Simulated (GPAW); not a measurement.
Runs of GPAW 26.7.0 on V. It takes space group P6_3/mmc (No. 194, hexagonal). The conventional cell has a = 2.604 Å, b = 2.604 Å, c = 4.723 Å, α = 90.00°, β = 90.00°, γ = 120.00°. Around V (site symmetry -6m2) lie 12 V at 2.60 to 2.80 Å. This isn't the form of V at room conditions, which is bcc.

```csv
level,U,pressure (GPa),moment (μB)
PBEsol+U,V d U = 3 eV,7.5,(a)
PBEsol+U,V d U = 1 eV,-3.9,0.00
PBEsol+U,V d U = 6 eV,44.5,5.98
PBEsol+U,V d U = 4 eV,12.7,2.31
PBEsol+U,V d U = 2 eV,(b),0.92
PBEsol+U,V d U = 8 eV,75.0,5.63
PBEsol,-,-5.8,0.00
```

Alike in all rows: task band structure; potentials or basis PAW data sets generated in the run's folder for this functional, pw; spin collinear, ferromagnetic start; cell as given; k mesh 9 × 9 × 4; cutoff (eV) 600; smearing fermi-dirac 0.05 eV.

Task: Estimate the missing entries.

Result: (a) 2.21; (b) -0.8.

Caveats: the U is typed as a test and isn't derived for this compound (some runs); the pressure on the cell as given is tens of GPa (some runs).

Wall-clock times with 2 atoms in the input: PBEsol band structure, 92 s; PBEsol+U band structure (6 runs), 96 s to 7.8 min each. They ran on one thread of Arm Neoverse V1. The times give a sense of scale, and aren't a controlled comparison. The hosts were shared with other jobs, which can slow a run.
